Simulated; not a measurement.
# WTe₂: the gap under strain, fitted and tested

Plane-wave DFT, PBE+D3(BJ), scalar-relativistic PAW potentials, cutoff 420 eV, no spin-orbit coupling; no spin polarisation. WTe₂ in space group P6_3/mmc, a structure that wasn't matched to a measured phase. Uniaxial strain along c; a, b and atoms relaxed (conventional cell); Kohn–Sham gaps sought over the whole zone.

| strain (%) | space group | gap (eV) |
| --- | --- | --- |
| -3.0 | P6_3/mmc | 0.544 |
| -2.0 | P6_3/mmc | 0.603 |
| -1.0 | P6_3/mmc | 0.661 |
| +0.0 | P6_3/mmc | 0.688 |
| +1.0 | P6_3/mmc | 0.699 |
| +2.0 | P6_3/mmc | ? |
| +3.0 | P6_3/mmc | 0.727 |

**Question.** Fit the given gaps and predict the missing one.

**Answer.** Next to zero the slopes are +27 meV per % on the compressed side and +11 on the stretched side. The slope drops near zero while the symmetry stays the same, the mark of two bands or valleys crossing at an edge, so only the side of the missing row is fitted, by a line: E_g = 0.687 +0.0131 ε eV (ε in %; scatter 1 meV). At +2.0 % this gives 0.713 eV; the run gave 0.712 eV, 1 meV away. The fit holds.

Spin-orbit coupling, left out, matters for bands of heavy elements.

Cost: about 10 core-minutes for the runs cited, on Intel Xeon 6975P-C (Granite Rapids) (shared hosts).

This form isn't the usual stable structure of the compound.